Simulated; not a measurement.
Stress against strain in Mg₂Sn

```yaml
crystal:
  lattice:
    - [0.00000, 3.37950, 3.37950]
    - [3.37950, 0.00000, 3.37950]
    - [3.37950, 3.37950, 0.00000]
  atoms:
    - { symbol: Mg, position: [0.25000, 0.25000, 0.25000] }
    - { symbol: Mg, position: [0.75000, 0.75000, 0.75000] }
    - { symbol: Sn, position: [0.00000, 0.00000, 0.00000] }
```

Atoms are numbered in the order listed.

Conventional cell: a = 6.759 Å, b = 6.759 Å, c = 6.759 Å, α = 90.00°, β = 90.00°, γ = 90.00°. Mg (atom 1) has 4 Sn at 2.93 Å as nearest neighbours. Sn (atom 3) is surrounded by 8 Mg at 2.93 Å.

The cell is COD entry 1537878, as deposited and not checked against the literature; nothing was relaxed.

Spin–orbit coupling is left out, though it moves levels of the heavy atoms by tenths of an eV or more.

Computed with DFT, LDA, all-electron LAPW, scalar-relativistic.

Settings: a Γ-centred 11×11×11 k mesh, Fermi–Dirac smearing of 0.08 eV, basis error target 0.5 meV/atom, no spin polarisation.

The strain is applied along the Cartesian axes of the cell as listed (the other components stay zero). Fractional coordinates are held (clamped ions).

σ is the change of stress from the unstrained cell, whose pressure is -1.79 GPa (positive in compression); in σ tension is positive, so slopes are stress–strain coefficients at that pressure. In a metal the k mesh adds noise.

Only quantities that a quadratic follows smoothly over the whole series are listed; rougher ones are left out.

| εzz | σzz (GPa) | σxx (GPa) |
| --- | --- | --- |
| -0.0200 | -1.46 | -0.51 |
| 0.0000 | 0.00 | 0.00 |
| 0.0100 | 0.69 | 0.22 |
| 0.0200 | 1.34 | 0.42 |

Problem. Fit the series and read off the stiffness at zero strain.

Solution. Least-squares fits y = p0 + p1 x + p2 x² to the rows give σzz (GPa): p1 = 70, p2 = -150; σxx (GPa): p1 = 23.2, p2 = -110. So C11 = 70 GPa and C12 = 23 GPa, which gives B = (C11 + 2 C12)/3 = 39 GPa.

Problem. One run, at εzz = -0.0100, is withheld. Predict its row.

Solution. The fits give -0.71, -0.24; the run gave -0.71, -0.24.

Timing: 5 timed runs behind this (inputs of 3 atoms) took 34 to 44 s of wall time each (median 43 s), on one thread of Arm Neoverse V1 or Intel Xeon Platinum 8259CL (Skylake/Cascade Lake). Launch command: `dft run input.yaml --threads 1 --pin off --max-ram 4096MiB --backend cpu --events-out ev --progress --plain --runs-dir out`. The hosts were shared, and the program was a development build.
